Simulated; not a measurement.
Input and command of a plane-wave DFT calculation:

```yaml
crystal:
  lattice:
    - [3.8743488342, 0.0766752294, 0.01294971]
    - [0.0766752294, 3.8797381458, 0.0296129319]
    - [0.0324210843, 0.0741393717, 9.7343873221]
  atoms:
    - { symbol: In, position: [0.1088790551, 0.455520585, 0.6847449971] }
    - { symbol: In, position: [0.5524632136, 0.0680436644, 0.2674400113] }
    - { symbol: Se, position: [-0.0191969825, 0.5303699221, 0.3437212739] }
    - { symbol: Se, position: [0.3657413306, -0.0296782176, 0.699581282] }
    - { symbol: Se, position: [0.1382492423, 0.070210033, -0.0022227227] }
    - { symbol: Se, position: [0.3538641408, 0.4055340131, 0.0067351584] }
basis:
  ecutwfc: 420
kpoints:
  mp_grid: { grid: [12, 12, 6] }
hamiltonian:
  xc: pbe
scf:
  occupations: { method: gaussian, width: 0.15 }
output:
  forces: true
  stress: true
  eigenvalues: true
```

```bash
dft run input.yaml --threads 2 --pin off --max-ram 5120MiB --backend cpu --events-out ev --progress --plain --runs-dir out
```

Processor: AMD EPYC 9R45 96-Core Processor (Zen 5), 2 threads, on a host shared with other jobs.

Q: Estimate time, memory and problem size.

A: About 55 s on 2 threads of AMD EPYC 9R45 96-Core Processor (Zen 5), on a shared host, peak memory 2.2 GiB. It solves 54 bands at 436 k points (the mesh reduced by symmetry) with about 2883 plane waves, in 8 SCF iterations.
